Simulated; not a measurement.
# Structures of SrPd$_{5}$: which is lowest?

Plane-wave DFT with scalar-relativistic PAW potentials, cutoff 420 eV, Γ-centred meshes chosen by cell and gap, Gaussian smearing with energies taken to zero width. Every cell was relaxed (cell and atoms) in a run of its own, within the symmetry of its start. Functional: PBE.

Relaxed structures (starts from databases or built by putting these elements on another compound's sites):
A. F-43m, 6 atoms in the computed cell, a = 7.629 Å; sites (symmetry × multiplicity) Sr -43m × 4, Pd -43m × 4 + .3m × 16; start: built
B. P6/mmm, 6 atoms in the computed cell, a = 5.462 Å, c = 4.432 Å; sites (symmetry × multiplicity) Sr 6/mmm × 1, Pd -6m2 × 2 + mmm × 3; start: database

Q: Rank them by energy. Could pressure change the order?

A:
| structure | group | E − E(lowest) (meV/atom) | V (Å³/atom) | gap on mesh (eV) |
| --- | --- | --- | --- | --- |
| B | P6/mmm | 0.0 | 19.08 | 0.00 |
| A | F-43m | 104 | 18.50 | 0.00 |

B is lowest, 104 meV/atom under A. A is denser by 0.58 Å³/atom, so pressure favours it: ΔE/ΔV, with ΔE in eV and 1 eV/Å³ = 160.2 GPa, gives about 29 GPa for equal enthalpy if both cells were rigid; at such pressures compression changes ΔV much, so this is a scale only. Other structures may lie lower than all of these, and vibrations aren't counted.

Timing: of two timed runs behind this (PBE cell relaxation; inputs of 6 atoms), the shorter took 34 s of wall time and the longer 74 s, on one thread of Intel Xeon 6975P-C (Granite Rapids). Launch command: `dft run input.yaml --threads 1 --pin off --max-ram 2560MiB --backend cpu --events-out ev --progress --plain --runs-dir out`. The hosts were shared, and the program was a development build.
